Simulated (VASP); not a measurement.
# FeAgO2 (R-3m) in VASP: a series of runs, part 2 of 2

VASP 6.6.1. The steps go on from the part before.

## (3) Single point, LDA+U, collinear spin, random start

Contents of INCAR:

```
SYSTEM = FeAgO2
PREC = Accurate
ENCUT = 520
EDIFF = 1E-6
ISMEAR = 0
SIGMA = 0.05
LREAL = .False.
LASPH = .True.
NELM = 100
ALGO = Normal
ISIF = 2
LWAVE = .False.
LCHARG = .False.
ISPIN = 2
MAGMOM = 2.1 0 0 0
LORBIT = 11
LMAXMIX = 4
LDAU = .True.
LDAUTYPE = 2
LDAUL = 2 2 -1
LDAUU = 2 2 0
LDAUJ = 0 0 0
LDAUPRINT = 1
NBANDS = 28
```

Contents of KPOINTS:

```
regular mesh
0
Gamma
  7 7 7
  0 0 0
```

Contents of POSCAR:

```
FeAgO2
1.0
    1.5195507500      0.8773130400      6.1966711300
   -1.5195507500      0.8773130400      6.1966711300
    0.0000000000     -1.7546260700      6.1966711300
Fe Ag O
1 1 2
Direct
    0.5000000000      0.5000000000      0.5000000000
    0.0000000000      0.0000000000      0.0000000000
    0.1112000000      0.1112000000      0.1112000000
    0.8888000000      0.8888000000      0.8888000000
```

Potentials or basis: VASP PAW LDA potentials, release 64 (Fe, Ag, O).

Launch:

```console
$ cat potpaw_LDA.64/Fe/POTCAR potpaw_LDA.64/Ag/POTCAR potpaw_LDA.64/O/POTCAR > POTCAR
$ mpirun -np 1 vasp_std > vasp.out
```

OUTCAR:

```text
SYSTEM = FeAgO2
   PREC = Accurate
   ENCUT = 520
   EDIFF = 1E-6
   ISMEAR = 0
   LREAL = .False.
   LASPH = .True.
   NELM = 100
   ISIF = 2
   ISPIN = 2
   LORBIT = 11

 ion  position               nearest neighbor table
   1  0.500  0.500  0.500-   3 2.04   3 2.04   4 2.04   4 2.04   3 2.04   4 2.04
   2  0.000  0.000  0.000-   3 2.07   4 2.07
   3  0.111  0.111  0.111-   1 2.04   1 2.04   1 2.04   2 2.07
   4  0.889  0.889  0.889-   1 2.04   1 2.04   1 2.04   2 2.07

  LATTYP: Found a trigonal (rhomboedric) cell.
 ALAT       =     6.4402985758
 COS(alpha) =     0.8886607192

  Lattice vectors:

 A1 = (   1.5195507500,   0.8773130400,   6.1966711300)
 A2 = (  -1.5195507500,   0.8773130400,   6.1966711300)
 A3 = (   0.0000000000,  -1.7546260700,   6.1966711300)

Analysis of symmetry for initial positions (statically):
=====================================================================
 Subroutine PRICEL returns:
 Original cell was already a primitive cell.

 Routine SETGRP: Setting up the symmetry group for a
 trigonal (rhombohedral) supercell.

 Subroutine GETGRP returns: Found 12 space group operations
 (whereof 12 operations were pure point group operations)
 out of a pool of 12 trial point group operations.

The static configuration has the point symmetry D_3d.

Analysis of symmetry for dynamics (positions and initial velocities):
=====================================================================
 Subroutine PRICEL returns:
 Original cell was already a primitive cell.

 Routine SETGRP: Setting up the symmetry group for a
 trigonal (rhombohedral) supercell.

 Subroutine GETGRP returns: Found 12 space group operations
 (whereof 12 operations were pure point group operations)
 out of a pool of 12 trial point group operations.

The dynamic configuration has the point symmetry D_3d.

Analysis of structural, dynamic, and magnetic symmetry:
=====================================================================
 Subroutine PRICEL returns:
 Original cell was already a primitive cell.

[... 235 lines left out ...]
  ext. energy  EPLUGINS =         0.00000000
  ---------------------------------------------------
  free energy    TOTEN  =       -25.57162878 eV

  energy without entropy =      -25.57162654  energy(sigma->0) =      -25.57162766

 E-fermi :   4.5647     XC(G=0): -11.8073

 val. band max:        4.4602521369   @ k =   0.0000   0.0000   0.0000
 cond. band min:       4.6804383395   @ k =  -0.4286   0.1429   0.1429
 fundamental gap:      0.2201862026
 Fermi energy:         4.5646921267

 spin component 1

 k-point     1 :       0.0000    0.0000    0.0000
  band No.  band energies     occupation
      1     -14.6877      1.00000
      2     -13.2109      1.00000
      3      -3.5620      1.00000
      4      -2.4645      1.00000
      5      -2.4645      1.00000
      6      -0.9281      1.00000
[... 1433 lines left out ...]
     26      19.8751      0.00000
     27      21.6625      0.00000

 [... further k-points ...]

 [bands above 27 left out]

------------------------ aborting loop because EDIFF is reached ----------------------------------------

  FORCE on cell =-STRESS in cart. coord.  units (eV):
  Direction    XX          YY          ZZ          XY          YZ          ZX
  --------------------------------------------------------------------------------------
  -------------------------------------------------------------------------------------
  Total       -2.3058034     -2.3058034     -2.7004957      0.0000000     -0.0000000      0.0000000
  in kB      -74.5338164    -74.5338168    -87.2920283      0.0000000     -0.0000000      0.0000000
  external PRESSURE =     -78.7865538 kB  Pullay stress =       0.0000000 kB

 VOLUME and BASIS-vectors are now :
 -----------------------------------------------------------------------------
  energy-cutoff  :      520.00
  volume of cell :       49.57
      direct lattice vectors                 reciprocal lattice vectors
     1.519550750  0.877313040  6.196671130     0.329044621  0.189974000  0.053792323
    -1.519550750  0.877313040  6.196671130    -0.329044621  0.189974000  0.053792323
     0.000000000 -1.754626070  6.196671130     0.000000000 -0.379948000  0.053792323

 POSITION                                       TOTAL-FORCE (eV/Angst)
 -----------------------------------------------------------------------------------
      0.00000      0.00000      9.29501         0.000000     -0.000000     -0.000000
      0.00000      0.00000      0.00000         0.000000     -0.000000     -0.000000
      0.00000      0.00000      2.06721         0.000000     -0.000000     -0.026953
      0.00000      0.00000     16.52280         0.000000      0.000000      0.026953
 -----------------------------------------------------------------------------------
    total drift:                               -0.000000     -0.000000      0.000000

  FREE ENERGIE OF THE ION-ELECTRON SYSTEM (eV)
  ---------------------------------------------------
  free  energy   TOTEN  =       -25.5716287757 eV

  energy  without entropy=      -25.5716265432  energy(sigma->0) =      -25.57162766

 total charge

# of ion       s       p       d       tot
------------------------------------------
    1        0.376   0.531   5.857   6.764
    2        0.388   0.261   9.253   9.902
    3        1.549   3.414   0.000   4.963
    4        1.549   3.414   0.000   4.963
--------------------------------------------------
tot          3.861   7.621  15.111  26.593

 magnetization (x)

# of ion       s       p       d       tot
------------------------------------------
    1        0.020   0.028   4.053   4.101
    2        0.022   0.014   0.045   0.081
    3        0.018   0.297   0.000   0.315
    4        0.018   0.297   0.000   0.315
--------------------------------------------------
tot          0.079   0.635   4.098   4.812
```

Wall time 15 min (1 thread of Intel Xeon Platinum 8259CL at 2.50GHz (Skylake/Cascade Lake), shared host); peak memory 0.33 GiB.

Results:

```yaml
Free_energy: -25.5716 eV
Pressure: -7.9 GPa
Largest_force: 0.027 eV/Å
Band_gap_on_the_k_mesh: 0.22 eV, indirect (least direct gap 0.35 eV)
Net_moment: 5.00 μB per cell
Site_moments: Fe +4.10; Ag +0.08; O +0.32 μB
Valence_electrons_inside_the_program's_atomic_spheres: Fe 6.76; Ag 9.90; O 4.96
```

Forces in eV/Å, atoms in the order of the input:
```
Fe   0.000  0.000  0.000
Ag   0.000  0.000  0.000
O    0.000  0.000 -0.027
O    0.000  0.000  0.027
```

Eigenvalues of the final occupation matrices:
| site | spin | trace | eigenvalues |
| --- | --- | --- | --- |
| site 1 d | 1 | 4.97 | 0.97 0.97 0.97 1.03 1.03 |
| site 1 d | 2 | 0.91 | 0.08 0.10 0.10 0.32 0.32 |
| site 2 d | 1 | 4.67 | 0.89 0.93 0.93 0.95 0.95 |
| site 2 d | 2 | 4.62 | 0.87 0.93 0.93 0.94 0.94 |

Caveat: an odd mesh through Γ misses points on the zone boundary, where band edges often lie; a cell with one magnetic atom can't hold antiferromagnetic order, which such compounds often take. The state reached can hang on the start; a lower one may exist.

## (4) Single point, LDA+U, collinear spin, ferromagnetic start

Contents of INCAR:

```
SYSTEM = FeAgO2
  ALGO = Fast
  EDIFF = 1E-6
  ENCUT = 520
  ISIF = 2
  ISMEAR = 0
  ISPIN = 2
  LASPH = .TRUE.
  LCHARG = .TRUE.
  LDAU = .TRUE.
  LDAUJ = 0 0 0
  LDAUL = 2 2 -1
  LDAUPRINT = 1
  LDAUTYPE = 2
  LDAUU = 2 2 0
  LELF = .TRUE.
  LMAXMIX = 4
  LORBIT = 11
  LREAL = .FALSE.
  LVHAR = .TRUE.
  LWAVE = .FALSE.
  MAGMOM = 3 0 0 0
  NELM = 150
  NUPDOWN = 4
  PREC = Accurate
  SIGMA = 0.05
```

Contents of KPOINTS:

```
k-points
0
G
  7 7 7
  0 0 0
```

POSCAR is that of step 3.

Launch:

```console
$ cat potpaw_LDA.64/Fe/POTCAR potpaw_LDA.64/Ag/POTCAR potpaw_LDA.64/O/POTCAR > POTCAR
$ mpirun -np 1 vasp_std > vasp.out
```

Run time: 11 min. Hardware: 1 thread of Intel Xeon Platinum 8259CL at 2.50GHz (Skylake/Cascade Lake), shared host; peak memory 0.32 GiB.

It converged, with:

* Free energy: -25.3064 eV
* Pressure: -11.5 GPa
* Largest force: 0.190 eV/Å
* Net moment: 4.00 μB per cell
* Site moments: Fe +3.62; Ag +0.02; O +0.12 μB
* Valence electrons inside the program's atomic spheres: Fe 6.84; Ag 9.90; O 4.94

Forces in eV/Å, atoms in the order of the input:
```
Fe   0.000  0.000  0.000
Ag   0.000  0.000  0.000
O    0.000  0.000  0.190
O    0.000  0.000 -0.190
```

Stress tensor (GPa, compression positive):
```
-11.82   0.00   0.00
  0.00 -11.82   0.00
  0.00   0.00 -10.83
```

Eigenvalues of the final occupation matrices:
```
    site  spin  trace               eigenvalues
site 1 d     1   4.78  0.94 0.94 0.96 0.96 0.96
site 1 d     2   1.20  0.12 0.22 0.22 0.32 0.32
site 2 d     1   4.64  0.87 0.93 0.93 0.95 0.95
site 2 d     2   4.64  0.88 0.93 0.93 0.95 0.95
```

Caveat: the total moment is fixed, so each spin has its own Fermi level; a cell with one magnetic atom can't hold antiferromagnetic order, which such compounds often take. The state reached can hang on the start; a lower one may exist.

## (5) The runs side by side

| spin | fixed moment (μB) | gap on the mesh (eV) | pressure (GPa) | moment (μB) | largest force (eV/Å) |
| --- | --- | --- | --- | --- | --- |
| collinear, zero start | - | none | -25.7 | 0.00 | 1.77 |
| collinear, random start | - | 0.22 | -7.9 | 5.00 | 0.03 |
| collinear, ferromagnetic start | 4 | - | -11.5 | 4.00 | 0.19 |

Alike in all rows: task single point; level LDA+U; potentials or basis VASP PAW LDA potentials, release 64 (Fe, Ag, O); Ag d U = 2 eV, Fe d U = 2 eV; cell as given; k mesh 7 × 7 × 7; cutoff (eV) 520; smearing gaussian 0.05 eV.

Caveats: a cell with one magnetic atom can't hold antiferromagnetic order, which such compounds often take (some runs); forces of over 1 eV/Å show positions far from the minimum, so gaps and moduli don't describe the material at rest (some runs); an odd mesh through Γ misses points on the zone boundary, where band edges often lie (some runs); the total moment is fixed, so each spin has its own Fermi level (some runs).

Total energies depend on the potentials used, so only differences within one code and one set of settings carry meaning.
